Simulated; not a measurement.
How far is PAW off for YP?

```xyz
2
Lattice="0.0000 2.8310 2.8310 2.8310 0.0000 2.8310 2.8310 2.8310 0.0000" Properties=species:S:1:pos:R:3 pbc="T T T"
Y     2.8310    2.8310    2.8310
P     0.0000    0.0000    0.0000
```

Atoms are numbered in the order listed.

The cell is COD entry 1537922, as deposited and not checked against the literature; nothing was relaxed.

Methods: DFT, PBE, PAW with the program's default frozen-core files, scalar-relativistic; DFT, PBE, all-electron PAW with datasets made for the crystal, scalar-relativistic; DFT, PBE, all-electron LAPW, scalar-relativistic.

For PAW: a Γ-centred 10×10×10 k mesh, Fermi–Dirac smearing of 0.05 eV, cutoff 420 eV, no spin polarisation. The crystal-made all-electron datasets (AE datasets) take a cutoff of 220 eV at this cell. LAPW targets a basis error of 1 meV/atom. The runs share mesh, smearing and spin set-up. Plane-wave (PAW) pressures include the program's estimate of the Pulay term.

Stress and pressure are positive in compression.

Levels count from the Fermi level.

```
                      quantity      PAW  AE datasets     LAPW
                pressure (GPa)     0.39         0.38     0.38
highest filled level at Γ (eV)  -10.361      -10.361  -10.361
  lowest empty level at Γ (eV)    0.410        0.410    0.410
highest filled level at W (eV)   -2.248       -2.248   -2.248
  lowest empty level at W (eV)    2.949        2.949    2.949
```

PAW's pressure differs from the LAPW value by about 0.01 GPa or less.

Cost: 3 timed runs behind this (inputs of 2 atoms) took 8.4 to 13 s of wall time each, on one thread (processor not recorded). Launch command: `dft run input.yaml --threads 1 --pin off --max-ram 2048MiB --backend cpu --events-out ev --progress --plain --runs-dir out`. The program was a development build.
